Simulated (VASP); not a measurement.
**YbSe in VASP: convergence with k mesh**

Input of the first run (k mesh 2 × 2 × 2); the others differ in this setting and in those tied to it:

File INCAR:

```
SYSTEM = YbSe
ALGO     = Normal         ! electronic algorithm
EDIFF    = 1E-6           ! SCF threshold, eV
ENCUT    = 520            ! plane-wave cutoff, eV
GGA      = PS             ! functional
ISIF     = 2              ! what is computed and relaxed
ISMEAR   = 0              ! smearing method
ISPIN    = 2              ! spin polarisation
LASPH    = .True.         ! aspherical terms in the spheres
LCHARG   = .False.        ! write CHGCAR
LMAXMIX  = 6              ! l up to which the mixer works
LORBIT   = 11             ! projections on sites
LREAL    = .False.        ! projectors in reciprocal space
LWAVE    = .False.        ! write WAVECAR
MAGMOM   = 1 0            ! initial moments
NELM     = 150            ! most SCF steps
PREC     = Accurate       ! precision mode
SIGMA    = 0.02           ! smearing width, eV
```

Contents of KPOINTS:

```
k-points
0
Gamma
  2 2 2
  0 0 0
```

POSCAR

```
YbSe
1.0
    0.0000000000      2.9335000000      2.9335000000
    2.9335000000      0.0000000000      2.9335000000
    2.9335000000      2.9335000000      0.0000000000
Yb Se
1 1
Direct
    0.0000000000      0.0000000000      0.0000000000
    0.5000000000      0.5000000000      0.5000000000
```

Potentials or basis: VASP PAW PBE potentials, release 64 (Yb, Se).

Command:

```sh
$ cat potpaw_PBE.64/Yb/POTCAR potpaw_PBE.64/Se/POTCAR > POTCAR
$ mpirun -np 1 vasp_std > vasp.out
```

Hardware: 1 thread of Intel(R) Xeon(R) Platinum 8259CL CPU @ 2.50GHz (Skylake/Cascade Lake) (shared host).

Task: The values tried are 2 × 2 × 2, 3 × 3 × 3, 4 × 4 × 4, 5 × 5 × 5, 6 × 6 × 6, 7 × 7 × 7, 9 × 9 × 9, 11 × 11 × 11, 13 × 13 × 13, loosest first. From which on does the largest site moment stay within 0.02 μB of the tightest run that finished?

Result: From 6 × 6 × 6 on.

```tsv
k mesh	energy less the tightest run, at zero smearing (meV/atom)	pressure (GPa)	largest site moment (μB)	SCF cycles	CPU time (s)	peak memory (GiB)
2 × 2 × 2	426.91	-8.35	0.41	26	30	0.21
3 × 3 × 3	71.87	-3.23	0.15	23	30	0.21
4 × 4 × 4	5.83	-2.63	0.00	24	40	0.21
5 × 5 × 5	0.82	-3.97	0.05	29	57	0.22
6 × 6 × 6	0.96	-3.26	0.00	26	64	0.22
7 × 7 × 7	-0.43	-3.88	0.00	27	76	0.23
9 × 9 × 9	0.04	-3.71	0.00	29	120	0.25
11 × 11 × 11	-0.12	-4.18	0.00	28	180	0.28
13 × 13 × 13	0.00	-3.85	0.00	26	230	0.32
```

Against the tightest run, the energy stays within 1 meV/atom from 5 × 5 × 5 on. Not settled before the last step: the pressure (to 0.1 GPa). Meshes of other sizes hit other points, so gaps and Fermi surfaces needn't settle smoothly. The tightest run that finished is the yardstick and may itself not be fully converged.

Caveat, for the tightest run too: the PAW data sets were made with another functional, which shifts forces and pressure a little; spin-orbit coupling is left out, which moves the levels of the heavy elements; without U or exact exchange the f levels are misplaced, which can shift volumes. The state reached can hang on the start; a lower one may exist.
